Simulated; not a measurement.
# YVO4 (I4_1/a): energy and pressure against volume

The task here is to estimate one member of a computed series from the others.

Method: DFT PBE, scalar-relativistic, plane waves, PAW.

### The starting structure

It takes space group I4_1/a (No. 88, tetragonal). Conventional cell: a = 5.062 Å, b = 5.062 Å, c = 11.311 Å, α = 90.00°, β = 90.00°, γ = 90.00°. Y (site symmetry -4) has 8 O at 2.37 to 2.40 Å as nearest neighbours. V (site symmetry -4) is surrounded by 4 O at 1.73 Å. O (site symmetry 1) has 1 V at 1.73 Å and 2 Y at 2.37 to 2.40 Å as nearest neighbours.

As a file:

```
Y V O
1.0
    -2.53089    2.53089    5.65566
     2.53089   -2.53089    5.65566
     2.53089    2.53089   -5.65566
Y V O
2 2 8
Direct
  0.25000 0.75000 0.50000
  0.50000 0.50000 0.00000
  0.75000 0.25000 0.50000
  0.00000 0.00000 0.00000
  0.57548 0.47393 0.38951
  0.08442 0.18597 0.61049
  0.93597 0.82548 0.60155
  0.22393 0.33442 0.39845
  0.17452 0.77607 0.11049
  0.66558 0.06403 0.88951
  0.81403 0.42452 0.89845
  0.52607 0.91558 0.10155
```

This cell comes from an earlier session at PBE: 12.076 Å³/atom at -0.01 GPa, on a 8×8×8 mesh.

Set-up of the first run:

input.yaml

```yaml
crystal:
  lattice:
    - [-2.4966876878, 2.4966876878, 5.5792206196]
    - [2.4966876878, -2.4966876878, 5.5792206196]
    - [2.4966876878, 2.4966876878, -5.5792206196]
  atoms:
    - { symbol: "Y", position: [0.25, 0.75, 0.5] }
    - { symbol: "Y", position: [0.5, 0.5, 0.0] }
    - { symbol: V, position: [0.75, 0.25, 0.5] }
    - { symbol: V, position: [0.0, 0.0, 0.0] }
    - { symbol: O, position: [0.5754807554, 0.4739301695, 0.389512243] }
    - { symbol: O, position: [0.0844179265, 0.1859685124, 0.610487757] }
    - { symbol: O, position: [0.9359685124, 0.8254807554, 0.6015505859] }
    - { symbol: O, position: [0.2239301695, 0.3344179265, 0.3984494141] }
    - { symbol: O, position: [0.1745192446, 0.7760698305, 0.110487757] }
    - { symbol: O, position: [0.6655820735, 0.0640314876, 0.889512243] }
    - { symbol: O, position: [0.8140314876, 0.4245192446, 0.8984494141] }
    - { symbol: O, position: [0.5260698305, 0.9155820735, 0.1015505859] }
basis:
  ecutwfc: 420
  ecutrho_ratio: 4
kpoints:
  mp_grid: { grid: [8, 8, 8] }
hamiltonian:
  xc: pbe
scf:
  occupations: { method: gaussian, width: 0.05 }
output:
  forces: true
  stress: true
  eigenvalues: true
relax:
  f_tol: 0.01
  max_steps: 40
  cell: { stress_tol: 0.1, fix: [volume] }
```

Started as:

```console
dft run input.yaml --threads 4 --pin off --max-ram 10240MiB --backend cpu --events-out ev --progress --plain --runs-dir out
```

Steps of the session up to this table: Volume × 0.96; Volume × 1.04; Volume × 0.92; Volume × 0.88; Volume × 0.84; Volume × 0.8.

One of the session's tables, all rows but one given; the rest of the session is left out.

It belongs to the step «The curve». 

| volume (Å³/atom) | energy above the lowest (meV/atom) | pressure (GPa) | gap on the mesh (eV) |
| --- | --- | --- | --- |
| 9.660 | 310.8 | 49.6 | 2.88 |
| 10.144 | 183.5 | 35.3 | 2.88 |
| 10.627 | 95.3 | 23.6 | 2.84 |
| 11.110 | 39.1 | 14.0 | 2.80 |
| 11.593 | ? | ? | ? |
| 12.076 | 0.0 | 0.0 | 2.74 |
| 12.559 | 7.8 | -5.0 | 2.72 |

**Question.** Estimate the row for volume (Å³/atom) = 11.593.

Worked estimate for «energy above the lowest (meV/atom)». A straight line through the neighbours (11.110, 39.1) and (12.076, 0.0) gives 39.1 + (0.0 − 39.1) × (11.593 − 11.110) / (12.076 − 11.110) = 19.6; a parabola fitted to 4 rows on both sides gives 8.9.

The run gave: energy above the lowest (meV/atom): 9.0; pressure (GPa): 6.3; gap on the mesh (eV): 2.77. In «energy above the lowest (meV/atom)» the line misses by +10.6 and the parabola by -0.1.

To keep in mind: Other structures may be lower in enthalpy at these pressures.

Wall-clock times with 12 atoms in the input, where recorded: PBE fixed-volume relaxation (6 runs), 67 s to 2 min each; PBE cell relaxation, 2 min. They ran on 4 threads of Intel Xeon at 2.7 GHz. The times give a sense of scale, and aren't a controlled comparison. The hosts were shared, so the times are rough. The program was a development build.
